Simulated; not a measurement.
## MoPt: distorted cells

Method: DFT PBE, scalar-relativistic, plane waves, PAW.

Plane waves to 420 eV, a k mesh through Γ of 18×18×10 on the computed 2-atom cell and Gaussian smearing (0.10 eV); no spin polarisation.

Reference cell:

```
Mo Pt
1.0
     2.82147    0.00000    0.00000
    -1.41074    2.44347    0.00000
     0.00000    0.00000    4.52709
Mo Pt
1 1
Direct
  0.66667 0.33333 0.00000
  0.33333 0.66667 0.50000
```

Each variant moves atoms of this cell by the vectors given, if any (Å), and then applies a symmetric strain (tensor components, Cartesian axes). The reference cell isn't relaxed at this level. Energies are per atom at zero smearing, counted from the lowest variant. Pressure is positive in compression.

1. strain (xx yy zz yz xz xy, %) -4.55 -4.55 -1.55 0.00 0.00 0.00
2. strain (xx yy zz yz xz xy, %) 1.05 1.05 2.55 0.00 0.00 0.00
3. strain (xx yy zz yz xz xy, %) 3.54 3.54 6.54 0.00 0.00 0.00

| result | ΔE (meV/atom) | P (GPa) |
| --- | --- | --- |
| A | 0.0 | -12.49 |
| B | 114.2 | 34.13 |
| C | 191.0 | -26.43 |

(1) Which variant gave which result?

Spin–orbit coupling is left out, which can shift energies with elements as heavy as these.

## Answers

(1) A is 2, B is 1, C is 3. The pressure falls as the cell grows: from the smallest volume to the largest the variants are 1, 2, 3.

Timing: 3 timed runs behind this (PBE single point; inputs of 2 atoms) took 22 to 26 s of wall time each, on one thread (processor not recorded). Launch command: `dft run input.yaml --threads 1 --pin off --max-ram 1331MiB --backend cpu --events-out ev --progress --plain --runs-dir out`. The program was a development build.
